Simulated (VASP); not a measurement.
# Settings for RbCl: self-consistent run

RbCl, Fm-3m (no. 225), 2 atoms in the cell. R2SCAN; PAW potentials Rb_sv, Cl (PBE set). VASP 6.6.1.

Wanted: energy within 0.2 meV/atom; levels at the zone centre within 0.003 eV.

What the run is for: comparing ways to start.

Levels at the zone centre: counted from the valence top at that point.

POSCAR:
```
RbCl
1.0
    0.0000000000      3.2740000000      3.2740000000
    3.2740000000      0.0000000000      3.2740000000
    3.2740000000      3.2740000000      0.0000000000
Rb Cl
1 1
Direct
    0.0000000000      0.0000000000      0.0000000000
    0.5000000000      0.5000000000      0.5000000000
```

## How the run starts

| How the run starts | Energy less reference (meV/atom) | Levels at the zone centre, largest deviation (eV) | Time (s) |
|---|---|---|---|
| from scratch: 30 SCF iterations | 0.00 | 0.0000 | 165 |
| PBE orbitals (WAVECAR): 12 + 13 SCF iterations (time of both runs) | 0.00 | 0.0004 | 88 |
| PBE density (CHGCAR): 12 + 20 SCF iterations (time of both runs) | 0.00 | 0.0004 | 141 |
| loose PBE orbitals: 10 + 13 SCF iterations (time of both runs) | 0.00 | 0.0004 | 102 |

## Question

For each series: keep the first row unless others stay within half of the tolerance and take at least 30 % less time, and then take the fastest.

## Answer

- How the run starts: PBE orbitals (WAVECAR): 12 + 13 SCF iterations (time of both runs)

## All choices together

| Input | Energy less reference (meV/atom) | Levels at the zone centre, largest deviation (eV) | Time (s) |
|---|---|---|---|
| chosen settings | 0.00 | 0.0004 | 88 |
| reference settings throughout | 0.00 | 0.0000 | 165 |

The tolerance is met.

Values of the reference run: Levels at the zone centre: 0, 0, 5.65 eV from the valence top at Gamma.

## The input

INCAR.step1:
```
SYSTEM = RbCl
ISMEAR = 0 ; SIGMA = 0.03
LWAVE = .TRUE. ; LCHARG = .TRUE.
ISIF = 2 ; PREC = Accurate
LASPH = .TRUE. ; LREAL = .FALSE.
ALGO = Normal ; EDIFF = 1E-5
NELM = 120 ; GGA_COMPAT = .FALSE.
ENCUT = 440 ; EFERMI = MIDGAP
GGA = PE
```

INCAR.step2, as INCAR.step1 but for:
```
- LWAVE = .TRUE.
- LCHARG = .TRUE.
- EDIFF = 1E-5
- GGA = PE
+ METAGGA = R2SCAN
+ LWAVE = .FALSE.
+ LCHARG = .FALSE.
+ EDIFF = 1E-6
+ LMIXTAU = .TRUE.
+ ISTART = 1
```

KPOINTS:
```
k-points
0
Gamma
  6 6 6
```

Commands (each step's output is kept before the next begins):
```
cat potpaw_PBE.64/Rb_sv/POTCAR potpaw_PBE.64/Cl/POTCAR > POTCAR
cp INCAR.step1 INCAR
mpirun -np 1 vasp_std > vasp.out
cp INCAR.step2 INCAR
mpirun -np 1 vasp_std > vasp.out
```

The chosen input took VASP 6.6.1 88 s on 1 core (AMD EPYC 7571), a shared host.
